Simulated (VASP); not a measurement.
## Cu3N in VASP 6.6.1, single-point calculation

INCAR

```
ISIF = 2
EDIFF = 1E-7
NELMIN = 8
GGA = PE
LCHARG = .FALSE.
LWAVE = .FALSE.
LREAL = .FALSE.
LASPH = .TRUE.
ISMEAR = -1
ENCUT = 520
SIGMA = 0.02
IBRION = -1
NBANDS = 27
PREC = Accurate
NSW = 0
NELM = 120
```

KPOINTS

```
KPOINTS created by Atomic Simulation Environment
0
Gamma
6 6 6
0 0 0
```

POSCAR

```
Cu N
 1.0000000000000000
     4.0087746093999996    0.0000000000000000    0.0000000000000000
     0.0000000000000000    4.0087746093999996    0.0000000000000000
     0.0000000000000000    0.0000000000000000    4.0087746093999996
 Cu  N
   3   1
Cartesian
  2.0043873047000003  0.0000000000000000  0.0000000000000000
  0.0000000000000000  2.0043873047000003  0.0000000000000000
  0.0000000000000000  0.0000000000000000  2.0043873047000003
  0.0000000000000000  0.0000000000000000  0.0000000000000000
```

The recommended PBE PAW datasets give the neutral cell 38 valence electrons.

Command

```
mpirun -np 1 vasp_std
```

OSZICAR

```
N       E                     dE             d eps       ncg     rms          rms(c)
DAV:   1     0.291553372514E+03    0.29155E+03   -0.17242E+04  1080   0.209E+03
DAV:   2     0.142095463470E+02   -0.27734E+03   -0.26513E+03  1086   0.358E+02
DAV:   3    -0.205928143731E+02   -0.34802E+02   -0.32829E+02  1458   0.152E+02
DAV:   4    -0.221900030984E+02   -0.15972E+01   -0.15757E+01  1494   0.353E+01
DAV:   5    -0.222040103475E+02   -0.14007E-01   -0.14001E-01  1389   0.351E+00    0.147E+01
DAV:   6    -0.206234111412E+02    0.15806E+01   -0.35705E+01  1474   0.125E+02    0.107E+01
DAV:   7    -0.180580390244E+02    0.25654E+01   -0.93687E+00  1315   0.737E+01    0.252E+00
DAV:   8    -0.180920257253E+02   -0.33987E-01   -0.85320E-01  1332   0.602E+00    0.128E+00
DAV:   9    -0.180719539319E+02    0.20072E-01   -0.56661E-02  1333   0.290E+00    0.437E-01
DAV:  10    -0.180698022932E+02    0.21516E-02   -0.18221E-02  1353   0.240E+00    0.169E-01
DAV:  11    -0.180695764021E+02    0.22589E-03   -0.20790E-03  1715   0.790E-01    0.556E-02
DAV:  12    -0.180695148900E+02    0.61512E-04   -0.27923E-04  1618   0.176E-01    0.237E-02
DAV:  13    -0.180695165807E+02   -0.16907E-05   -0.74215E-05  1488   0.107E-01    0.891E-03
DAV:  14    -0.180695172593E+02   -0.67861E-06   -0.84402E-06  1422   0.290E-02    0.452E-03
DAV:  15    -0.180695167694E+02    0.48992E-06   -0.19871E-06  1387   0.205E-02    0.195E-03
DAV:  16    -0.180695167983E+02   -0.28842E-07   -0.76061E-08   722   0.323E-03
   1 F= -.18069517E+02 E0= -.18069517E+02  d E =-.236726E-08
```

From OUTCAR

```
k-points           NKPTS =     20   k-points in BZ     NKDIM =     20   number of bands    NBANDS=     27

   NELECT =      38.0000    total number of electrons

   dimension x,y,z NGX =    30 NGY =   30 NGZ =   30
   dimension x,y,z NGXF=    60 NGYF=   60 NGZF=   60

  energy-cutoff  :      520.00
  volume of cell :       64.42
      direct lattice vectors                 reciprocal lattice vectors
     4.008774609  0.000000000  0.000000000     0.249452787  0.000000000  0.000000000
     0.000000000  4.008774609  0.000000000     0.000000000  0.249452787  0.000000000
     0.000000000  0.000000000  4.008774609     0.000000000  0.000000000  0.249452787

 k-points in reciprocal lattice and weights: KPOINTS created by Atomic Simulation Env
   0.00000000  0.00000000  0.00000000       0.005
   0.16666667  0.00000000  0.00000000       0.028
   0.33333333  0.00000000  0.00000000       0.028
   0.50000000  0.00000000  0.00000000       0.014
   0.16666667  0.16666667  0.00000000       0.056
   0.33333333  0.16666667  0.00000000       0.111
   0.50000000  0.16666667  0.00000000       0.056
   0.33333333  0.33333333  0.00000000       0.056
   ...

 E-fermi :   3.7231

 k-point     1 :       0.0000    0.0000    0.0000
  band No.  band energies     occupation
      1     -12.1028      2.00000
      2      -0.9046      2.00000
      3      -0.4995      2.00000
      4      -0.4995      2.00000
      5      -0.4995      2.00000
      6       0.3470      2.00000
      7       0.3470      2.00000
      8       0.3470      2.00000
      9       0.6452      2.00000
     10       0.6452      2.00000
     11       1.3782      2.00000
     12       1.3782      2.00000
     13       1.5136      2.00000
     14       1.5136      2.00000
     15       1.5136      2.00000
     16       1.9398      2.00000
     17       1.9398      2.00000
     18       1.9398      2.00000
     19       1.9564      2.00000
     20       4.0221      0.00000
     21       8.1220      0.00000
     22       8.1220      0.00000
     23       9.7878      0.00000
     24       9.7878      0.00000
     25       9.7878      0.00000
     26      14.7415      0.00000
     27      14.7415      0.00000

 k-point     2 :       0.1667    0.0000    0.0000
  band No.  band energies     occupation
      1     -12.0303      2.00000
      2      -1.4339      2.00000
      3      -0.7064      2.00000
      4      -0.7064      2.00000
      5      -0.5575      2.00000
      6       0.3690      2.00000
      7       0.5449      2.00000
      8       0.5449      2.00000
      9       0.6572      2.00000
     10       0.7375      2.00000
     11       1.3797      2.00000
     12       1.4916      2.00000
     13       1.5173      2.00000
     14       1.5173      2.00000
     15       1.6147      2.00000
     16       1.9038      2.00000
     17       1.9398      2.00000
     18       2.0093      2.00000
     19       2.0093      2.00000
     20       4.3105      0.00000
     21       7.4084      0.00000
     22       8.2784      0.00000
     23       9.8965      0.00000
     24       9.8965      0.00000
     25      10.6834      0.00000
     26      13.4384      0.00000
     27      13.8342      0.00000

 ...

  Total       -4.4950089     -4.4950089     -4.4950089     -0.0000000     -0.0000000      0.0000000
  in kB     -111.7908406   -111.7908406   -111.7908406     -0.0000000     -0.0000000      0.0000000
  external PRESSURE =    -111.7908406 kB  Pullay stress =       0.0000000 kB

 POSITION                                       TOTAL-FORCE (eV/Angst)
 -----------------------------------------------------------------------------------
      2.00439      0.00000      0.00000         0.000000      0.000000      0.000000
      0.00000      2.00439      0.00000         0.000000      0.000000      0.000000
      0.00000      0.00000      2.00439         0.000000      0.000000      0.000000
      0.00000      0.00000      0.00000         0.000000      0.000000      0.000000
 -----------------------------------------------------------------------------------
    total drift:                                0.000000      0.000000      0.000000

  FREE ENERGIE OF THE ION-ELECTRON SYSTEM (eV)
  ---------------------------------------------------
  free  energy   TOTEN  =       -18.0695167983 eV

  energy  without entropy=      -18.0695167959  energy(sigma->0) =      -18.06951680
```

It converged. Results: gap between bands v and c on the k mesh 0.62 eV; least direct gap on the k mesh 1.14 eV; pressure -11.2 GPa. Band v is the last that the valence electrons fill when counted band by band, and c is the next.

On sound settings PBE gives a gap of 0.62 eV on its mesh and a pressure of -11.2 GPa for the intended cell.

The run took about 30 s on one core of a shared host (Intel Xeon Platinum 8488C) and held 0.18 GiB at most.
